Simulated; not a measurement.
HfTe2:

```xyz
3
Lattice="3.9924 0.0000 0.0000 -1.9962 3.4575 0.0000 0.0000 0.0000 7.0324" Properties=species:S:1:pos:R:3 pbc="T T T"
Hf    0.0000    0.0000    0.0000
Te    1.9962    1.1525    5.2933
Te    0.0000    2.3050    1.7391
```

The cell is a database's computed one.

Base run:

| Quantity | Value |
| --- | --- |
| Program | unnamed code |
| Functional | RPBE |
| Potentials or basis | built-in PAW |
| Cutoff | 420 eV (not typed: the program's choice for these potentials) |
| k mesh | 8 × 8 × 4 |
| Occupations | gaussian, width 0.01 eV |
| Spin | no spin polarisation |

Its results: band gap on the k mesh none (metal or under the smearing width); pressure 2.4 GPa; largest force 0.323 eV/Å.

Q: The run is repeated on the same cell with these changes: functional from RPBE to PBEsol; occupations from gaussian, width 0.01 eV to gaussian, width 0.1 eV. What comes out?

A: Band gap on the k mesh none (metal or under the smearing width); pressure -2.0 GPa; largest force 0.009 eV/Å.

Caveats: this functional lacks dispersion, which binds the layers, so the pressure and a relaxed spacing across them are unreliable; the PAW data sets come from PBE, with cores solved anew for the run's functional, which leaves a small shift of forces and pressure; spin-orbit coupling is left out, which moves the levels of the heavy elements (some runs).

Wall-clock times with 3 atoms in the input: PBEsol single point, 7.2 s; RPBE band structure, 21 s. They ran on 2 threads of Intel Xeon at 2.5 GHz (Skylake/Cascade Lake). Launch command: `dft run input.yaml --threads 2 --pin off --max-ram 5632MiB --backend cpu --events-out ev --progress --plain --runs-dir out`. Each time covers all that its run computed. The hosts were shared, so the times are rough. The program was a development build.
